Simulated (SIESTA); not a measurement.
**B2W under changes of volume**

One of the cells (8.030 Å³/atom); the others are scaled copies at fixed shape and fractional positions:

```xyz
3
Lattice="3.0200 0.0000 0.0000 -1.5100 2.6154 0.0000 0.0000 0.0000 3.0500" Properties=species:S:1:pos:R:3 pbc="T T T"
W     0.0000    0.0000    0.0000
B     1.5100    0.8718    1.5250
B     0.0000    1.7436    1.5250
```

| Item | Value |
| --- | --- |
| Program | SIESTA 5.4.2 |
| Functional | PBEsol |
| Potentials or basis | PseudoDojo 0.4 standard (PBEsol files) |
| Basis | DZP (energy shift 0.003 Ry; two zetas on semicore shells) |
| Grid cutoff | 800 Ry |
| Energy shift | 0.003 Ry |
| k mesh | 10 × 10 × 9 |
| Occupations | fermi-dirac, width 0.05 eV |
| Spin | no spin polarisation |

| volume (Å³/atom) | energy over the lowest point (meV/atom) | pressure (GPa) |
| --- | --- | --- |
| 7.548 | ? | ? |
| 7.709 | 161.26 | 57.2 |
| 7.870 | 109.55 | 46.2 |
| 8.030 | 68.51 | 36.0 |
| 8.191 | 37.15 | 26.8 |
| 8.351 | 14.58 | 18.5 |
| 8.512 | 0.00 | 10.9 |

Q: What does the run at 7.548 Å³/atom give?

A: Energy over the lowest point 224.55 meV/atom; pressure 69.3 GPa.

Worked out: A Birch-Murnaghan fit of order 3 (a polynomial in V^(-2/3)) to the other rows has its minimum at 8.76 Å³/atom, just outside them, with B0 = V·E''(V) = 348 GPa and B' = 3.9 at fixed shape and positions, which overstates the stiffness. It gives 224.73 meV/atom at 7.548 Å³/atom, against the run's 224.55, and -dE/dV = 69.3 GPa, against 69.3.

Energies are extrapolated to zero smearing.

Caveats: short orbitals over semicore shells can move pressures by several GPa; the basis of atomic orbitals isn't converged, which shifts pressures, moduli and gaps; the cell as given lies far from equilibrium (some runs).

Timing: 6 of the runs behind this (PBEsol single point; inputs of 3 atoms) needed 2.6 to 2.9 min of wall time each (median 2.8 min), on one thread of Arm Neoverse V2. Launch command of the longest: `siesta < B2W.fdf > B2W.out 2>&1`. The hosts were shared with other jobs, which can slow a run.
